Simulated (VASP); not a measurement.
BaPbO3 under changes of volume

One of the cells (16.934 Å³/atom); the others are scaled copies at fixed shape and fractional positions:

```
Pb Ba O
1.0
     4.39111    0.00000    0.00000
     0.00000    4.39111    0.00000
     0.00000    0.00000    4.39111
Pb Ba O
1 1 3
Direct
  0.00000 0.00000 0.00000
  0.50000 0.50000 0.50000
  0.50000 0.00000 0.00000
  0.00000 0.00000 0.50000
  0.00000 0.50000 0.00000
```

The cell comes from a database or a generator and needn't be the stable form of this composition.

```yaml
Program: VASP 6.6.1
Functional: PBEsol
Potentials_or_basis: VASP PAW PBE potentials, release 64 (Pb_d, Ba_sv, O)
Cutoff: 520 eV
k_mesh: 6 × 6 × 6
Occupations: fermi-dirac, width 0.05 eV
Spin: no spin polarisation
```

```tsv
volume (Å³/atom)	energy over the lowest point (meV/atom)	pressure (GPa)
15.606	?	?
15.938	0.00	-0.9
16.270	3.82	-2.9
16.934	22.96	-6.4
17.266	37.43	-7.9
17.598	54.88	-9.2
```

Q: What does the run at 15.606 Å³/atom give?

A: Energy over the lowest point 0.83 meV/atom; pressure 1.6 GPa.

Worked out: A Birch-Murnaghan fit of order 3 (a polynomial in V^(-2/3)) to the other rows has its minimum at 15.81 Å³/atom, just outside them, with B0 = V·E''(V) = 104 GPa and B' = 4.0. It gives 0.53 meV/atom at 15.606 Å³/atom, against the run's 0.83, and -dE/dV = 1.4 GPa, against 1.6.

Energies are extrapolated to zero smearing.

Caveats: the PAW data sets were made with another functional, which shifts forces and pressure a little.

Run times: 6 timed runs behind this (PBEsol equation of state; inputs of 5 atoms) took 23 to 34 s of wall time each (median 27 s), on 2 MPI ranks of AMD EPYC 7R13 (Zen 3). Launch command: `mpirun -np 2 vasp_std > vasp.out`. The hosts were shared, so the times are rough.
